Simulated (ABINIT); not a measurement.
Runs of ABINIT 10.8.3 (patched build) on BiO. It takes space group R3m (No. 160, trigonal). The conventional cell has a = 4.000 Å, b = 4.000 Å, c = 9.367 Å, α = 90.00°, β = 90.00°, γ = 120.00°. Around Bi (site symmetry 3m) lie 4 O at 2.41 to 2.44 Å. Around O (site symmetry 3m) lie 4 Bi at 2.41 to 2.44 Å. The cell comes from a database or a generator and needn't be the stable form of this composition.

```csv
level,gap on the mesh (eV),pressure (GPa),largest force (eV/Å)
WC,none,-3.4,0.03
AM05,none,(c),0.03
r2SCAN,none,(a),(b)
revPBE,none,1.3,-
PW91,none,-0.5,0.01
SCAN,none,-2.5,0.01
PBE,none,-0.2,0.01
RPBE,none,1.8,-
```

Alike in all rows: task single point; potentials or basis JTH PAW PBE v2.0; no spin polarisation; cell as given; k mesh 8 × 8 × 8; cutoff (eV) 762; smearing fermi-dirac 0.05 eV.

Problem. Fill in the values left out.

Solution. (a) -2.3; (b) 0.02; (c) -2.9.

Caveats: spin-orbit coupling is left out, which moves the levels of the heavy elements; an odd number of electrons without spin polarisation forces a metal; a magnetic or distorted state may lie lower; the PAW data sets were made with another functional, which shifts forces and pressure a little (some runs).

A k mesh can miss the band edges, and the runs leave out spin-orbit coupling on Bi.

A gap of «none» marks a metal or a gap under the smearing width.

Time and hardware: 8 timed runs behind this (inputs of 2 atoms) needed 1.7 to 6.7 min of wall time each (median 1.9 min), on one thread of Arm Neoverse V1. Among them: revPBE single point, 1.7 min; RPBE single point, 1.7 min; WC single point, 1.9 min; PBE single point, 1.9 min; r2SCAN single point, 6.2 min; SCAN single point, 6.7 min. This isn't a like-for-like benchmark. The hosts were shared with other jobs, which can slow a run.
